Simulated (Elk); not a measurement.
# LiBr under changes of volume

One of the cells (20.812 Å³/atom); the others are scaled copies at fixed shape and fractional positions:

```
CELL_PARAMETERS angstrom
0.00000 2.75065 2.75065
2.75065 0.00000 2.75065
2.75065 2.75065 0.00000
ATOMIC_POSITIONS crystal
Br 0.50000 0.50000 0.50000
Li 0.00000 0.00000 0.00000
```

```yaml
Program: Elk 11.2.3 (patched build)
Functional: LDA
Potentials_or_basis: APW+lo converged
rgkmax: 10
k_mesh: 8 × 8 × 8
Occupations: fermi-dirac, width 0.05 eV
Spin: no spin polarisation
```

```tsv
volume (Å³/atom)	energy over the lowest point (meV/atom)	gap on the mesh (eV)
19.563	0.00	4.93
19.979	4.18	4.83
20.395	9.69	4.73
20.812	16.38	4.64
21.228	?	?
21.644	32.80	4.48
22.060	42.30	4.40
```

What does the run at 21.228 Å³/atom give?

Energy over the lowest point 24.13 meV/atom; gap on the mesh 4.56 eV.

Worked out: A Birch-Murnaghan fit of order 3 (a polynomial in V^(-2/3)) to the other rows has no minimum within the range. It gives 24.12 meV/atom at 21.228 Å³/atom, against the run's 24.13. 

Energies are extrapolated to zero smearing.

Spin-orbit coupling on Br is left out.

Cost: 7 timed runs behind this (LDA equation of state; inputs of 2 atoms) took 72 to 85 s of wall time each (median 80 s), on 2 threads of Arm Neoverse N1. Launch command: `OMP_NUM_THREADS=2 elk`. The hosts were shared with other jobs, which can slow a run.
